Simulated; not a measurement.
# MnH2O2 (Pyrochroite) (P-3m1): equation of state

How stiff is MnH2O2 (Pyrochroite) in PBE, and what volume does it want? The cell is scaled to several volumes.

Everything below comes from runs of the program. Logs are shortened: lines on timing, memory, paths and dates and some standing lists are left out, and cuts for length are marked.

## (1) Starting point

It takes space group P-3m1 (No. 164, trigonal). Conventional cell: a = 3.250 Å, b = 3.250 Å, c = 4.480 Å, α = 90.00°, β = 90.00°, γ = 120.00°. Around Mn (site symmetry -3m) lie 6 O at 2.13 Å. Around O (site symmetry 3m) lie 1 H at 0.99 Å. Around H (site symmetry 3m) lie 1 O at 0.99 Å.

## (2) Single point, PBE, collinear spin, ferromagnetic start, 7.70 Å³/atom (volume scaled by 0.94)

Input file input.yaml:

```yaml
crystal:
  lattice:
    - [3.1836548533, 0.0, 0.0]
    - [-1.5918274267, 2.7571259799, 0.0]
    - [0.0, 0.0, 4.388545767]
  atoms:
    - { symbol: Mn, position: [0.0, 0.0, 0.0], spin: 4.0 }
    - { symbol: O, position: [0.6666666667, 0.3333333333, 0.774] }
    - { symbol: O, position: [0.3333333333, 0.6666666667, 0.226] }
    - { symbol: H, position: [0.6666666667, 0.3333333333, 0.554] }
    - { symbol: H, position: [0.3333333333, 0.6666666667, 0.446] }
hamiltonian:
  xc: pbe
  pseudopotentials: { kind: paw }
magnetization:
  spin_polarized: true
kpoints:
  mp_grid: { grid: [9, 9, 6] }
scf:
  occupations: { method: fermi_dirac, width: 0.05 }
output:
  forces: true
  stress: true
  eigenvalues: true
  write_density: true
  write_potential: true
  elf: true
  volumetric_format: npy
```

Potentials or basis: built-in PAW.

The run is started by

```
$ dft run input.yaml --threads 2 --pin off --max-ram 5120MiB --backend cpu --events-out ev --progress --plain --runs-dir out
```

Output:

```text
Warning: RAYON_NUM_THREADS=2 ignored (pool sized by the plan → 2); use --threads N
Engine: dft, x86_64-unknown-linux-gnu
Pseudopotentials: kind: paw
Pseudopotential: Mn, paw, valence charge 15, recommended cutoff 420 eV (normal), Mn.paw
Pseudopotential: O, paw, valence charge 6, recommended cutoff 420 eV (normal), O.paw
Pseudopotential: H, paw, valence charge 1, recommended cutoff 420 eV (normal), H.paw
Functional definition: PBE
  parameter kappa = 0.804
  parameter beta = 0.06672455060314922
  exchange = pbe_x(kappa = kappa, mu = beta*pi^2/3)
  correlation = pbe_c(beta = beta)
Crystal: 5 atoms, lattice volume = 38.522 Å³
Basis set: ecut = 420 eV, 759 PW (Γ), exchange–correlation on 48×48×60 points (8 copies of the dense FFT grid, shifted against one another)
Bands: 22, of which v1, the nominal top of the filled ones, is band 15 counted from 1 (14 counted from 0)
Symmetry: 12 space group operations
Space group: P-3m1 (ITA 164), of the structure as read, at distance tolerance 3.4e-5 Å
Magnetic group: BNS 164.85 (UNI 1315), of the structure as read, at distance tolerance 3.4e-5 Å
k-points: 62 of 486
Non-local potential: Mn, projectors of the file, l = 0: 3, l = 1: 2, l = 2: 3, l = 3: 1
Non-local potential: O, projectors of the file, l = 0: 2, l = 1: 2, l = 2: 1
Non-local potential: H, projectors of the file, l = 0: 2, l = 1: 1
PAW form: soft (Blöchl's): semilocal exchange-correlation on the pseudo side does not see the compensation charge
PAW one-centre angular grid: Mn, 590 points (default); XC on 64 Gauss nodes
PAW one-centre angular grid: O, 110 points (default); XC on 64 Gauss nodes
PAW one-centre angular grid: H, 110 points (default); XC on 64 Gauss nodes
Initial density: superposition of atomic densities (chi_scale 0.1, normalization cell, long waves kept (reshape's long-wave potential 0.09 eV rms))
Starting moments: Σ|m| = 4 μB on 1 of 5 sites
Initial wavefunctions: pseudopotential atomic-orbital guess
Functional: x = pbe(κ = 0.804, μ = 0.2195149727645171), c = pbe(β = 0.06672455060314922)
SCF iter   1: F=—  HF=-5069.114568 eV  |F-HF|=—  |Δ(HF+E_count)|=         —  Δρ=1.65e-1 (↑1.65e-1 ↓4.88e-2)  dr2=1.65e1  dr2_m=1.63e0  M=4.895 μB ∫|m|=4.895 μB  β_m=0.30  ethr=3.10e-3  ⟨swp⟩=5.1  Hψ=10892  notcnv=0
Mixer restart at iter 1: flushing history
preconditioner: auto → none  [metal: Δε(μ)=0.014 eV  Ē_g=14.402 eV  σ=0.050 eV  W_gap=0.07  n_scr=8 (ndim 8)  ℏωp=27.4 eV  f_vac=0.000  D(μ)=1.50/eV (n_scr^D=8)  sad-step TF]
SCF iter   2: F=—  HF=-5067.335475 eV  |F-HF|=—  |Δ(HF+E_count)|=    1.78e0  Δρ=9.92e-2 (↑9.92e-2 ↓2.83e-2)  dr2=6.76e0  dr2_m=8.04e-1  M=4.999 μB ∫|m|=4.999 μB  β_m=0.49  ethr=3.10e-3  ⟨swp⟩=2.7  Hψ=6523  notcnv=0  defer=199
SCF iter   3: F=—  HF=-5065.660969 eV  |F-HF|=—  |Δ(HF+E_count)|=    1.67e0  Δρ=2.25e-2 (↑2.22e-2 ↓2.25e-2)  dr2=4.91e-1  dr2_m=4.48e-3  M=4.999 μB ∫|m|=4.999 μB  β_m=0.50  ethr=3.10e-3  ⟨swp⟩=3.4  Hψ=6779  notcnv=0  defer=194
SCF iter   4: F=—  HF=-5065.549529 eV  |F-HF|=—  |Δ(HF+E_count)|=   1.11e-1  Δρ=1.09e-2 (↑1.09e-2 ↓1.02e-2)  dr2=1.01e-1  dr2_m=2.60e-3  M=5.000 μB ∫|m|=5.000 μB  β_m=0.50  ethr=1.69e-3  ⟨swp⟩=2.5  Hψ=5343  notcnv=0  defer=203
SCF iter   5: F=—  HF=-5065.532804 eV  |F-HF|=—  |Δ(HF+E_count)|=         —  Δρ=3.87e-3 (↑3.84e-3 ↓3.87e-3)  dr2=7.79e-3  dr2_m=5.80e-4  M=5.000 μB ∫|m|=5.000 μB  β_m=0.50  ethr=3.47e-4  ⟨swp⟩=2.5  Hψ=4816  notcnv=0  defer=202
Mixer restart at iter 5: flushing history
SCF iter   6: F=—  HF=-5065.542290 eV  |F-HF|=—  |Δ(HF+E_count)|=   9.49e-3  Δρ=1.90e-3 (↑1.33e-3 ↓1.90e-3)  dr2=1.42e-3  dr2_m=4.14e-4  M=5.000 μB ∫|m|=5.000 μB  β_m=0.63  ethr=2.69e-5  ⟨swp⟩=2.3  Hψ=4987  notcnv=0  defer=203
SCF iter   7: F=—  HF=-5065.548884 eV  |F-HF|=—  |Δ(HF+E_count)|=   6.59e-3  Δρ=1.30e-3 (↑1.23e-3 ↓1.30e-3)  dr2=1.36e-3  dr2_m=9.08e-5  M=5.000 μB ∫|m|=5.000 μB  β_m=0.73  ethr=4.90e-6  ⟨swp⟩=2.0  Hψ=4938  notcnv=0  defer=202
SCF iter   8: F=—  HF=-5065.549979 eV  |F-HF|=—  |Δ(HF+E_count)|=   1.09e-3  Δρ=9.14e-4 (↑9.14e-4 ↓4.23e-4)  dr2=4.40e-4  dr2_m=3.13e-5  M=5.000 μB ∫|m|=5.000 μB  β_m=0.62  ethr=4.69e-6  ⟨swp⟩=2.0  Hψ=5105  notcnv=0  defer=202
SCF iter   9: F=—  HF=-5065.549888 eV  |F-HF|=—  |Δ(HF+E_count)|=   9.10e-5  Δρ=1.64e-4 (↑1.64e-4 ↓1.01e-4)  dr2=7.70e-6  dr2_m=4.04e-6  M=5.000 μB ∫|m|=5.000 μB  β_m=0.65  ethr=1.52e-6  ⟨swp⟩=2.2  Hψ=4239  notcnv=0  defer=202
SCF iter  10: F=—  HF=-5065.549872 eV  |F-HF|=—  |Δ(HF+E_count)|=   1.52e-5  Δρ=5.80e-5 (↑5.80e-5 ↓2.64e-5)  dr2=5.80e-7  dr2_m=5.31e-7  M=5.000 μB ∫|m|=5.000 μB  β_m=0.83  ethr=2.66e-8  ⟨swp⟩=2.2  Hψ=4137  notcnv=0  defer=202
SCF iter  11: F=—  HF=-5065.549872 eV  |F-HF|=—  |Δ(HF+E_count)|=   9.09e-8  Δρ=7.13e-6 (↑7.13e-6 ↓3.67e-6)  dr2=3.69e-8  dr2_m=4.32e-9  M=5.000 μB ∫|m|=5.000 μB  β_m=0.70  ethr=2.00e-9  ⟨swp⟩=2.3  Hψ=4499  notcnv=0  defer=202
SCF iter  12: F=-5065.549872 eV  HF=-5065.549872 eV  |F-HF|=4.36e-10  |Δ(HF+E_count)|=   1.71e-8  Δρ=2.09e-6 (↑2.09e-6 ↓1.80e-6)  dr2=1.20e-9  dr2_m=9.99e-10  M=5.000 μB ∫|m|=5.000 μB  ethr=1.27e-10  ⟨swp⟩=10.7  Hψ=17929  notcnv=0
SCF 1 converged in 12 iterations: F = -5065.549872 eV  dr2 = 1.20e-9
SCF converged after 12 iterations
Magnetization: 5.0000 μB (17.0000 up, 12.0000 down)
Absolute magnetization: 5.0000 μB (∫|ρ↑−ρ↓|, with the PAW one-centre terms)
Spin contamination: 0.0038 ħ² per cell (⟨S²⟩ above its minimum at these occupations)
Per-site moments (μB) at R_I (Å): [(4.054418758893326, 0.8615467615941674), (0.0547540427744222, 0.39826052835524994), (0.05475404277442227, 0.39826052835525), (0.0060883611067730275, 0.39826052835524994), (0.0060883611067729815, 0.39826052835525)]
Free energy (F): -5065.549872 eV
Harris-Foulkes:  -5065.549872 eV  (|F-HF|=4.36e-10)
Internal energy: -5065.549692 eV  (E = F + TS)
E sigma→0 (E₀):  -5065.549782 eV
Entropy (-TS):   -0.000180 eV (-0.036 meV/atom)
Fermi energy:    10.347156 eV
--- Per-component energies (eV) ---
  E_band       = -332.969456
  E_kinetic    = 684.154561
  E_local      = -3263.584561  (includes V_loc(G=0)·N_el)
  E_nonlocal   = 356.443744
  E_hartree    = 1315.035851
  E_xc         = -277.467726
  E_vxc        = -354.701713  (∫ρ·V_xc dr)
  E_paw        = -1627.053515  (= ΣΔE_a)
  E_vpaw       = -385.357673  (= ΣTr[D̂ρ^β])
  E_aug_tail   = 0.002591  (compensation charges beyond the density's cutoff)
  E_ewald      = -2253.080637
  E_smearing   = -0.000180  (= −TS)
  E_closure    = -0.000000  (closes the sum)
  Σ components = -5065.549872   (vs F -5065.549872, Δ=0.00e0)
--- Forces (eV/Å), atoms counted from 1 ---
  atom   1  Mn     0.00000000     0.00000000     0.00000000
  atom   2  O     -0.00000000     0.00000000    -0.97752685
  atom   3  O      0.00000000    -0.00000000     0.97752685
  atom   4  H     -0.00000000     0.00000000    -0.42596874
  atom   5  H      0.00000000    -0.00000000     0.42596874
  max |Σ_I F_I| component: 1.67e-16 eV/Å
--- Stress (GPa, compression-positive) ---
       23.006002       0.000000       0.000000
        0.000000      23.006002      -0.000000
        0.000000      -0.000000      21.467546
  P = ⅓ Tr σ = 22.4932 GPa (224.932 kbar)
--- Band table (eV; the first three rows and the last of 124) ---
  k-point 0 ↑: bands = ["-71.3934", "-40.2311", "-40.1406", "-40.1406", "-12.6655", "-11.0539", "-1.3001", "2.7378", "3.2558", "3.2558", "5.7099", "5.7099", "7.4012", "7.4012", "7.5628", "9.9556", "9.9556", "10.4213", "13.7890", "19.6016", "22.7514", "22.7514"]
  k-point 1 ↑: bands = ["-71.3934", "-40.2311", "-40.1406", "-40.1406", "-12.5752", "-11.1820", "-1.0846", "2.4047", "3.2836", "3.2836", "5.6510", "5.6510", "7.3938", "7.3938", "7.5412", "10.0051", "10.0051", "10.8225", "14.0501", "19.1388", "22.3735", "22.7343"]
  k-point 2 ↑: bands = ["-71.3934", "-40.2314", "-40.1406", "-40.1406", "-12.3213", "-11.5096", "-0.5197", "1.6329", "3.3420", "3.3420", "5.5324", "5.5324", "7.3780", "7.3780", "7.4990", "10.1023", "10.1023", "11.7301", "14.5187", "18.4566", "20.7860", "22.7496"]
  k-point 61 ↓: bands = ["-66.4594", "-35.4136", "-35.3484", "-35.3484", "-11.2994", "-11.2994", "0.5550", "0.5550", "3.8465", "4.3436", "4.3682", "4.3682", "11.8437", "12.0766", "12.0766", "13.4874", "13.4874", "16.3992", "16.3992", "16.7044", "20.7200", "21.0542"]
```

rho_z.tsv:

```text
# z_ang	rho[e/angstrom^3]	rho_spin[e/angstrom^3]
# format = dft-planar-average/11
# lattice	3.183654853	0.000000000	0.000000000
# lattice	-1.591827427	2.757125980	0.000000000
# lattice	0.000000000	0.000000000	4.388545767
# sites	5
# site	25	0.000000000	0.000000000	0.000000000
# site	8	1.591827427	0.919041993	3.396734424
# site	8	-0.000000000	1.838083987	0.991811343
# site	1	1.591827427	0.919041993	2.431254355
# site	1	-0.000000000	1.838083987	1.957291412
0.000000	2.008130e0	6.284819e-1
0.146285	1.820807e0	5.589732e-1
0.292570	1.390526e0	3.996298e-1
0.438855	9.915455e-1	2.428254e-1
0.585139	8.081244e-1	1.394985e-1
0.731424	8.211148e-1	8.649007e-2
[... 22 lines left out ...]
4.095976	1.390526e0	3.996298e-1
4.242261	1.820807e0	5.589732e-1
```

It took 7.6 s on 2 threads of Intel Xeon at 2.70GHz, shared host; peak memory 0.42 GiB.

Results:

* Free energy: -5065.5499 eV
* Pressure: 22.5 GPa
* Largest force: 0.978 eV/Å
* Band gap on the k mesh: 0.27 eV, indirect (least direct gap 0.47 eV)
* Net moment: 5.00 μB per cell
* Absolute moment: 5.00 μB per cell
* Site moments: Mn +4.05; O +0.05; H +0.01 μB

Caveat: odd divisions of the mesh miss points on the zone boundary, where band edges often lie, so the gap on the mesh can be too wide; the pressure holds a Pulay correction of +0.8 GPa for the finite cutoff; a cell with one magnetic atom can't hold antiferromagnetic order, which such compounds often take.

## (3) Single point, PBE, collinear spin, ferromagnetic start, 7.87 Å³/atom (volume scaled by 0.96)

Edit input.yaml of step 2 so:

```diff
@@ -2,5 +2,5 @@
   lattice:
-    - [3.1836548533, 0.0, 0.0]
-    - [-1.5918274267, 2.7571259799, 0.0]
-    - [0.0, 0.0, 4.388545767]
+    - [3.2060756966, 0.0, 0.0]
+    - [-1.6030378483, 2.7765429997, 0.0]
+    - [0.0, 0.0, 4.4194520372]
   atoms:
@@ -24,5 +24 @@
   eigenvalues: true
-  write_density: true
-  write_potential: true
-  elf: true
-  volumetric_format: npy
```

Potentials or basis: built-in PAW.

The run is started by

```
$ dft run input.yaml --threads 2 --pin off --max-ram 5120MiB --backend cpu --events-out ev --progress --plain --runs-dir out
```

Wall time 5.7 s (2 threads of Intel Xeon at 2.70GHz, shared host); peak memory 0.42 GiB.

Results (log left out):

```
Free energy            : -5065.6541 eV
Pressure               : 18.3 GPa
Largest force          : 1.096 eV/Å
Band gap on the k mesh : 0.27 eV, indirect (least direct gap 0.46 eV)
Net moment             : 5.00 μB per cell
Absolute moment        : 5.00 μB per cell
Site moments           : Mn +4.07; O +0.05; H +0.01 μB
```

Caveat: odd divisions of the mesh miss points on the zone boundary, where band edges often lie, so the gap on the mesh can be too wide; the pressure holds a Pulay correction of +0.8 GPa for the finite cutoff; a cell with one magnetic atom can't hold antiferromagnetic order, which such compounds often take; forces of over 1 eV/Å show positions far from the minimum, so gaps and moduli don't describe the material at rest.

## (4) Single point, PBE, collinear spin, ferromagnetic start, 8.03 Å³/atom (volume scaled by 0.98)

Edit input.yaml of step 3 so:

```diff
@@ -2,5 +2,5 @@
   lattice:
-    - [3.2060756966, 0.0, 0.0]
-    - [-1.6030378483, 2.7765429997, 0.0]
-    - [0.0, 0.0, 4.4194520372]
+    - [3.2281872622, 0.0, 0.0]
+    - [-1.6140936311, 2.7956921773, 0.0]
+    - [0.0, 0.0, 4.4499319799]
   atoms:
@@ -24 +24,5 @@
   eigenvalues: true
+  write_density: true
+  write_potential: true
+  elf: true
+  volumetric_format: npy
```

The run is started by

```
$ dft run input.yaml --threads 2 --pin off --max-ram 5120MiB --backend cpu --events-out ev --progress --plain --runs-dir out
```

Wall time 7.8 s (2 threads of Intel Xeon at 2.70GHz, shared host); peak memory 0.42 GiB.

It converged, with:

* Free energy: -5065.7376 eV
* Pressure: 14.4 GPa
* Largest force: 1.212 eV/Å
* Band gap on the k mesh: 0.28 eV, indirect (least direct gap 0.46 eV)
* Net moment: 5.00 μB per cell
* Absolute moment: 5.00 μB per cell
* Site moments: Mn +4.09; O +0.05; H +0.01 μB

Caveat: odd divisions of the mesh miss points on the zone boundary, where band edges often lie, so the gap on the mesh can be too wide; the pressure holds a Pulay correction of +0.8 GPa for the finite cutoff; a cell with one magnetic atom can't hold antiferromagnetic order, which such compounds often take; forces of over 1 eV/Å show positions far from the minimum, so gaps and moduli don't describe the material at rest.

## (5) Single point, PBE, collinear spin, ferromagnetic start, 8.20 Å³/atom

Edit input.yaml of step 4 so:

```diff
@@ -2,5 +2,5 @@
   lattice:
-    - [3.2281872622, 0.0, 0.0]
-    - [-1.6140936311, 2.7956921773, 0.0]
-    - [0.0, 0.0, 4.4499319799]
+    - [3.25, 0.0, 0.0]
+    - [-1.625, 2.8145825623, 0.0]
+    - [0.0, 0.0, 4.48]
   atoms:
@@ -24,5 +24 @@
   eigenvalues: true
-  write_density: true
-  write_potential: true
-  elf: true
-  volumetric_format: npy
```

The run is started by

```
$ dft run input.yaml --threads 2 --pin off --max-ram 5120MiB --backend cpu --events-out ev --progress --plain --runs-dir out
```

Wall time 7.2 s (2 threads of Intel Xeon at 2.70GHz, shared host); peak memory 0.42 GiB.

It converged, with:

| Item | Value |
| --- | --- |
| Free energy | -5065.8023 eV |
| Pressure | 10.9 GPa |
| Largest force | 1.323 eV/Å |
| Band gap on the k mesh | 0.28 eV, indirect (least direct gap 0.46 eV) |
| Net moment | 5.00 μB per cell |
| Absolute moment | 5.00 μB per cell |
| Site moments | Mn +4.11; O +0.05; H +0.01 μB |

Caveat: odd divisions of the mesh miss points on the zone boundary, where band edges often lie, so the gap on the mesh can be too wide; the pressure holds a Pulay correction of +0.8 GPa for the finite cutoff; a cell with one magnetic atom can't hold antiferromagnetic order, which such compounds often take; forces of over 1 eV/Å show positions far from the minimum, so gaps and moduli don't describe the material at rest.

## (6) Single point, PBE, collinear spin, ferromagnetic start, 8.36 Å³/atom (volume scaled by 1.02)

Edit input.yaml of step 5 so:

```diff
@@ -2,5 +2,5 @@
   lattice:
-    - [3.25, 0.0, 0.0]
-    - [-1.625, 2.8145825623, 0.0]
-    - [0.0, 0.0, 4.48]
+    - [3.2715238061, 0.0, 0.0]
+    - [-1.635761903, 2.8332227251, 0.0]
+    - [0.0, 0.0, 4.5096697388]
   atoms:
@@ -24 +24,5 @@
   eigenvalues: true
+  write_density: true
+  write_potential: true
+  elf: true
+  volumetric_format: npy
```

Potentials or basis: built-in PAW.

The run is started by

```
$ dft run input.yaml --threads 2 --pin off --max-ram 5120MiB --backend cpu --events-out ev --progress --plain --runs-dir out
```

Run time: 6.7 s. Hardware: 2 threads of Intel Xeon at 2.70GHz, shared host; peak memory 0.43 GiB.

The run converged. Its results:

- Free energy: -5065.8499 eV
- Pressure: 7.8 GPa
- Largest force: 1.431 eV/Å
- Band gap on the k mesh: 0.29 eV, indirect (least direct gap 0.46 eV)
- Net moment: 5.00 μB per cell
- Absolute moment: 5.00 μB per cell
- Site moments: Mn +4.13; O +0.05; H +0.01 μB

Caveat: odd divisions of the mesh miss points on the zone boundary, where band edges often lie, so the gap on the mesh can be too wide; the pressure holds a Pulay correction of +0.8 GPa for the finite cutoff; a cell with one magnetic atom can't hold antiferromagnetic order, which such compounds often take; forces of over 1 eV/Å show positions far from the minimum, so gaps and moduli don't describe the material at rest.

## (7) Single point, PBE, collinear spin, ferromagnetic start, 8.52 Å³/atom (volume scaled by 1.04)

Edit input.yaml of step 6 so:

```diff
@@ -2,5 +2,5 @@
   lattice:
-    - [3.2715238061, 0.0, 0.0]
-    - [-1.635761903, 2.8332227251, 0.0]
-    - [0.0, 0.0, 4.5096697388]
+    - [3.2927680624, 0.0, 0.0]
+    - [-1.6463840312, 2.8516207908, 0.0]
+    - [0.0, 0.0, 4.5389541291]
   atoms:
@@ -24,5 +24 @@
   eigenvalues: true
-  write_density: true
-  write_potential: true
-  elf: true
-  volumetric_format: npy
```

The run is started by

```
$ dft run input.yaml --threads 2 --pin off --max-ram 5120MiB --backend cpu --events-out ev --progress --plain --runs-dir out
```

Run time: 4.6 s. Hardware: 2 threads of Intel Xeon at 2.70GHz, shared host; peak memory 0.42 GiB.

Results (log left out):

```
Free energy            : -5065.8823 eV
Pressure               : 4.9 GPa
Largest force          : 1.536 eV/Å
Band gap on the k mesh : 0.30 eV, indirect (least direct gap 0.46 eV)
Net moment             : 5.00 μB per cell
Absolute moment        : 5.00 μB per cell
Site moments           : Mn +4.15; O +0.05; H +0.01 μB
```

Caveat: odd divisions of the mesh miss points on the zone boundary, where band edges often lie, so the gap on the mesh can be too wide; the pressure holds a Pulay correction of +0.7 GPa for the finite cutoff; a cell with one magnetic atom can't hold antiferromagnetic order, which such compounds often take; forces of over 1 eV/Å show positions far from the minimum, so gaps and moduli don't describe the material at rest.

## (8) Single point, PBE, collinear spin, ferromagnetic start, 8.69 Å³/atom (volume scaled by 1.06)

Edit input.yaml of step 7 so:

```diff
@@ -2,5 +2,5 @@
   lattice:
-    - [3.2927680624, 0.0, 0.0]
-    - [-1.6463840312, 2.8516207908, 0.0]
-    - [0.0, 0.0, 4.5389541291]
+    - [3.3137416729, 0.0, 0.0]
+    - [-1.6568708364, 2.8697844703, 0.0]
+    - [0.0, 0.0, 4.5678654445]
   atoms:
```

The run is started by

```
$ dft run input.yaml --threads 2 --pin off --max-ram 5120MiB --backend cpu --events-out ev --progress --plain --runs-dir out
```

Wall time 5.4 s (2 threads of Intel Xeon at 2.70GHz, shared host); peak memory 0.42 GiB.

Results (log left out):

| Property | Result |
| --- | --- |
| Free energy | -5065.9004 eV |
| Pressure | 2.3 GPa |
| Largest force | 1.637 eV/Å |
| Band gap on the k mesh | 0.30 eV, indirect (least direct gap 0.46 eV) |
| Net moment | 5.00 μB per cell |
| Absolute moment | 5.00 μB per cell |
| Site moments | Mn +4.17; O +0.05; H +0.01 μB |

Caveat: odd divisions of the mesh miss points on the zone boundary, where band edges often lie, so the gap on the mesh can be too wide; the pressure holds a Pulay correction of +0.7 GPa for the finite cutoff; a cell with one magnetic atom can't hold antiferromagnetic order, which such compounds often take; forces of over 1 eV/Å show positions far from the minimum, so gaps and moduli don't describe the material at rest.

## (9) Equation of state, PBE, collinear spin, ferromagnetic start

Potentials or basis: built-in PAW.

No new run: the results of the series are fitted here.

Results:

```yaml
Equilibrium_volume: "8.84 Å³/atom (rough: see the caveat)"
Bulk_modulus_at_fixed_shape_and_positions: 123 GPa (rough)
```

Energy against volume, from the lowest point:
```
volume (Å³/atom)  energy (meV/atom)
           7.704              70.10
           7.868              49.25
           8.032              32.56
           8.196              19.62
           8.360              10.09
           8.524               3.62
           8.688               0.00
```

Caveat: the minimum lies near or beyond the end of the volumes run; the cell was scaled at fixed shape and fractional positions, which overstates the stiffness of a crystal with free parameters, most of all of layers and chains.
